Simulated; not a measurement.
A surface is cut from this relaxed crystal of TiAl$_{2}$:

```
CELL_PARAMETERS angstrom
1.96664 -6.07474 0.00000
1.96664 6.07474 0.00000
0.00000 0.00000 4.00775
ATOMIC_POSITIONS crystal
Ti 0.65602 0.34398 0.00000
Ti 0.34398 0.65602 0.00000
Al 0.00000 0.00000 0.00000
Al 0.82709 0.17291 0.50000
Al 0.17291 0.82709 0.50000
Al 0.50000 0.50000 0.50000
```

Miller indices refer to the conventional cell of Cmmm (No. 65), a = 3.933 Å, b = 12.149 Å, c = 4.008 Å, α = 90.00°, β = 90.00°, γ = 90.00°.

The (021) slab of 24 planes, 12.8 Å thick with 15 Å of vacuum as cut; outer planes Ti (top) and Al (bottom).

All numbers below come from DFT PBE, scalar-relativistic, plane waves, PAW. Plane waves to 420 eV, a k mesh through Γ of 9×5×1 on the computed 24-atom cell and Gaussian smearing (0.10 eV); no spin polarisation. A dipole correction removes the field between periodic images along c.

Results for the relaxed slab:

```yaml
Surface_energy_mean_of_both_faces: 2.05 J/m²
Work_function: 3.47 eV (top), 4.22 eV (bottom)
Dipole_of_the_slab_along_+c_per_cell: 0.12 e·Å
```

Relaxation lowers the energy by 0.085 J/m² a face; the largest move is 0.180 Å.

```tsv
plane (bottom to top)	atoms	spacing to next, bulk (Å)	relaxed (Å)	change (%)
1	Al	0.629	0.709	+12.8
2	Ti	0.528	0.324	-38.7
3	Al	0.516	0.546	+5.9
4	Al	0.516	0.508	-1.5
5	Al	0.528	0.699	+32.3
6	Ti	0.629	0.547	-12.9
7	Al	0.629	0.557	-11.4
8	Ti	0.528	0.604	+14.4
9	Al	0.516	0.482	-6.6
10	Al	0.516	0.562	+8.9
11	Al	0.528	0.492	-6.8
12	Ti	0.629	0.631	+0.4
13	Al	0.629	0.662	+5.3
14	Ti	0.528	0.483	-8.5
15	Al	0.516	0.542	+5.2
16	Al	0.516	0.522	+1.3
17	Al	0.528	0.529	+0.1
18	Ti	0.629	0.621	-1.2
19	Al	0.629	0.587	-6.6
20	Ti	0.528	0.575	+8.8
21	Al	0.516	0.679	+31.7
22	Al	0.516	0.346	-32.9
23	Al	0.528	0.378	-28.4
24	Ti
```

Wall times, where recorded: PBE single point (2 runs, 6 to 24 atoms), 12 to 51 s each on 2 threads; PBE relaxation (24 atoms), 3.1 min on 2 threads; PBE cell relaxation (6 atoms), 4.3 min on one thread. They ran on various AMD EPYC and Intel Xeon processors. Launch command of the longest: `dft run input.yaml --threads 1 --pin off --max-ram 2560MiB --backend cpu --events-out ev --progress --plain --runs-dir out`. Each time covers all that its run computed. The hosts were shared, and the program was a development build.
